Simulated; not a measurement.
Input and command of a calculation (plane waves; scalar-relativistic PAW potentials unless the input names others):

```yaml
crystal:
  lattice:
    - [2.9273251283, 0.0, 0.0]
    - [-1.4636625641, 2.5351379263, 0.0]
    - [0.0, 0.0, 14.1570648439]
  atoms:
    - { symbol: LIx, position: [0.6666666667, 0.3333333333, 0.3404037306] }
    - { symbol: Li, position: [0.0, 0.0, 0.0] }
    - { symbol: Li, position: [0.0, 0.0, 0.5] }
    - { symbol: Li, position: [0.3333333333, 0.6666666667, 0.6595962694] }
    - { symbol: V, position: [0.6666666667, 0.3333333333, 0.8303225126], spin: 1.73 }
    - { symbol: V, position: [0.3333333333, 0.6666666667, 0.1696774874], spin: 1.73 }
    - { symbol: O, position: [0.6666666667, 0.3333333333, 0.0901788773] }
    - { symbol: O, position: [0.0, 0.0, 0.2492800899] }
    - { symbol: O, position: [0.0, 0.0, 0.7507199101] }
    - { symbol: O, position: [0.3333333333, 0.6666666667, 0.9098211227] }
    - { symbol: F, position: [0.6666666667, 0.3333333333, 0.5800310636] }
    - { symbol: F, position: [0.3333333333, 0.6666666667, 0.4199689364] }
basis:
  ecutwfc: 420
kpoints:
  mp_grid: { grid: [12, 12, 2] }
hamiltonian:
  xc: pbe
  dispersion: d3bj
  hubbard: { sites: [{ species: V, l: d, u_eff: 3.25 }] }
scf:
  occupations: { method: gaussian, width: 0.02 }
  max_iter: 60
output:
  forces: true
  eigenvalues: true
  stress: true
magnetization:
  spin_polarized: true
```

```bash
dft run input.yaml --threads 2 --pin off --max-ram 5120MiB --backend cpu --events-out ev --progress --plain --runs-dir out
```

Task: What will the program do with this input?

Result: The program refuses it, because of an unknown element (crystal.atoms[0].symbol: "Li" → "LIx"). With the sound run's settings it is accepted.

Abridged log:
```
Error: YAML parse error: error: line 7 column 17: `LIx` is not an element symbol (H … Og, case-exact)
 --> <input>:7:17
  |
5 |     - [0.0, 0.0, 14.1570648439]
6 |   atoms:
7 |     - { symbol: LIx, position: [0.6666666667, 0.3333333333, 0.3404037306] }
  |                 ^ `LIx` is not an element symbol (H … Og, case-exact)
8 |     - { symbol: Li, position: [0.0, 0.0, 0.0] }
9 |     - { symbol: Li, position: [0.0, 0.0, 0.5] }
  |
```